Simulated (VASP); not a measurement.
## ZrIr under changes of volume

One of the cells (18.629 Å³/atom); the others are scaled copies at fixed shape and fractional positions:

```
CELL_PARAMETERS angstrom
3.33997 0.00000 0.00000
0.00000 3.33997 0.00000
0.00000 0.00000 3.33997
ATOMIC_POSITIONS crystal
Ir 0.00000 0.00000 0.00000
Zr 0.50000 0.50000 0.50000
```

| Item | Value |
| --- | --- |
| Program | VASP 6.6.1 |
| Functional | PBE |
| Potentials or basis | VASP PAW PBE potentials, release 64 (Ir, Zr_sv) |
| Cutoff | 520 eV |
| k mesh | 8 × 8 × 8 |
| Occupations | fermi-dirac, width 0.05 eV |
| Spin | no spin polarisation |

| volume (Å³/atom) | energy over the lowest point (meV/atom) | pressure (GPa) |
| --- | --- | --- |
| 17.168 | 28.09 | 10.8 |
| 17.534 | ? | ? |
| 17.899 | 0.00 | 1.7 |
| 18.629 | 8.90 | -5.6 |
| 18.995 | 25.08 | -8.7 |
| 19.360 | 48.07 | -11.6 |

**Question.** What does the run at 17.534 Å³/atom give?

**Answer.** Energy over the lowest point 8.94 meV/atom; pressure 6.0 GPa.

Worked out: A Birch-Murnaghan fit of order 3 (a polynomial in V^(-2/3)) to the other rows has its minimum at 18.07 Å³/atom with B0 = V·E''(V) = 191 GPa and B' = 4.0. It gives 8.92 meV/atom at 17.534 Å³/atom, against the run's 8.94, and -dE/dV = 6.1 GPa, against 6.0.

Energies are extrapolated to zero smearing.

Time and hardware: 6 timed runs behind this (PBE equation of state; inputs of 2 atoms) needed 13 to 26 s of wall time each (median 22 s), on one MPI rank of Intel Xeon Platinum 8488C (Sapphire Rapids). Launch command: `mpirun -np 1 vasp_std > vasp.out`. The hosts were shared with other jobs.
